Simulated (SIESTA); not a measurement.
# Ti2Sn under changes of volume

One of the cells (17.812 Å³/atom); the others are scaled copies at fixed shape and fractional positions:

```xyz
6
Lattice="4.6530 0.0000 0.0000 -2.3265 4.0296 0.0000 0.0000 0.0000 5.7000" Properties=species:S:1:pos:R:3 pbc="T T T"
Sn    2.3265    1.3432    4.2750
Sn    0.0000    2.6864    1.4250
Ti    0.0000    0.0000    2.8500
Ti    0.0000    0.0000    0.0000
Ti    2.3265    1.3432    1.4250
Ti    0.0000    2.6864    4.2750
```

| Item | Value |
| --- | --- |
| Program | SIESTA 5.4.2 |
| Functional | PBEsol |
| Potentials or basis | PseudoDojo 0.4 standard (PBEsol files) |
| Basis | DZP (energy shift 0.003 Ry; two zetas on semicore shells) |
| Grid cutoff | 800 Ry |
| Energy shift | 0.003 Ry |
| k mesh | 5 × 5 × 4 |
| Occupations | fermi-dirac, width 0.05 eV |
| Spin | no spin polarisation |

```csv
volume (Å³/atom),energy over the lowest point (meV/atom),pressure (GPa)
16.744,31.40,9.5
17.100,?,?
17.456,3.92,3.2
17.812,0.00,0.5
18.169,1.69,-1.9
18.525,8.49,-4.1
```

Problem. What does the run at 17.100 Å³/atom give?

Solution. Energy over the lowest point 14.14 meV/atom; pressure 6.1 GPa.

Worked out: A Birch-Murnaghan fit of order 3 (a polynomial in V^(-2/3)) to the other rows has its minimum at 17.88 Å³/atom with B0 = V·E''(V) = 125 GPa and B' = 4.4 at fixed shape and positions, which overstates the stiffness. It gives 14.16 meV/atom at 17.100 Å³/atom, against the run's 14.14, and -dE/dV = 6.1 GPa, against 6.1.

Energies are extrapolated to zero smearing.

Caveats: the basis of atomic orbitals isn't converged, which shifts pressures, moduli and gaps.

Timing: 6 timed runs behind this (PBEsol single point; inputs of 6 atoms) took 6.1 to 7.5 min of wall time each (median 6.7 min), on one thread of Intel Xeon Platinum 8259CL (Skylake/Cascade Lake). Launch command of the longest: `siesta < Ti2Sn.fdf > Ti2Sn.out 2>&1`. The hosts were shared with other jobs.
